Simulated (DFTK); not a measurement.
Input of a DFTK 0.8.2 run:

File run.jl:

```julia
using DFTK
using PseudoPotentialData
using Unitful, UnitfulAtomic
using LinearAlgebra, Printf
include("save.jl")
disable_threading()

# lattice vectors are the columns
lattice = austrip(1u"Å") * [          2.97         -1.485            0.0;
                      0.0   2.5720954492            0.0;
                      0.0            0.0           3.07]
symbols   = [:Cr, :B, :B]
positions = [[0.0, 0.0, 0.0],
             [0.6666666667, 0.3333333333, 0.5],
             [0.3333333333, 0.6666666667, 0.5]]
pseudopotentials = PseudoFamily("dojo.nc.sr.pbe.v0_4_1.standard.upf")
elements = Dict(s => ElementPsp(s, pseudopotentials) for s in unique(symbols))
atoms    = [elements[s] for s in symbols]

build_model(lattice, positions; symmetries=true) =
    model_DFT(lattice, atoms, positions;
              functionals=PBE(),
              temperature=austrip(0.05u"eV"),
              smearing=Smearing.FermiDirac(),
              symmetries)
Ecut  = 47.0  # hartree
kgrid = [10, 10, 9]
tol   = 1e-6
to_GPa = ustrip(uconvert(u"GPa", 1u"hartree/bohr^3"))

model = build_model(lattice, positions)
basis = PlaneWaveBasis(model; Ecut, kgrid)
display(basis)
scfres = self_consistent_field(basis;
                               tol,
                               nbandsalg=AdaptiveBands(model; n_bands_converge=15))
display(scfres.energies)
@printf "Fermi level: %.6f eV\n" ustrip(auconvert(u"eV", something(scfres.εF, NaN)))
forces = compute_forces_cart(scfres)
println("Forces (eV/Å)")
for (s, f) in zip(symbols, forces)
    @printf "%-3s %12.6f %12.6f %12.6f\n" s ustrip.(auconvert.(u"eV/Å", f))...
end
stress = compute_stresses_cart(scfres)
println("Stress (GPa)")
display(round.(stress * to_GPa; digits=4))
println("Levels at the first k-point (eV): ", round.(ustrip.(auconvert.(u"eV", scfres.eigenvalues[1][1:scfres.n_bands_converge])); digits=4))
save_scf!(scfres; forces, stress)
```

Potentials or basis: dojo.nc.sr.pbe.v0_4_1.standard.upf (PBE).

Command:

```console
$ julia --threads=1 run.jl  # save.jl only writes the numbers to a file and isn't shown; printed stress counts tension as positive; times include loading and compiling
```

Question: Estimate the pressure.

Answer: -8.8 GPa.

Question: Predict the band gap on the k mesh.

Answer: None (metal or under the smearing width).

Stress tensor (GPa, compression positive):
```
 -6.94   0.00   0.00
  0.00  -6.94   0.00
  0.00   0.00 -12.41
```

Spin polarisation is off, so any magnetic state and its effect on volume and gap are missing.

Time and hardware: the PBE single point behind this (3 atoms in its input) needed 5.9 min of wall time on one thread of AMD EPYC 7R43 (Zen 3). The host was shared with other jobs, which can slow a run.
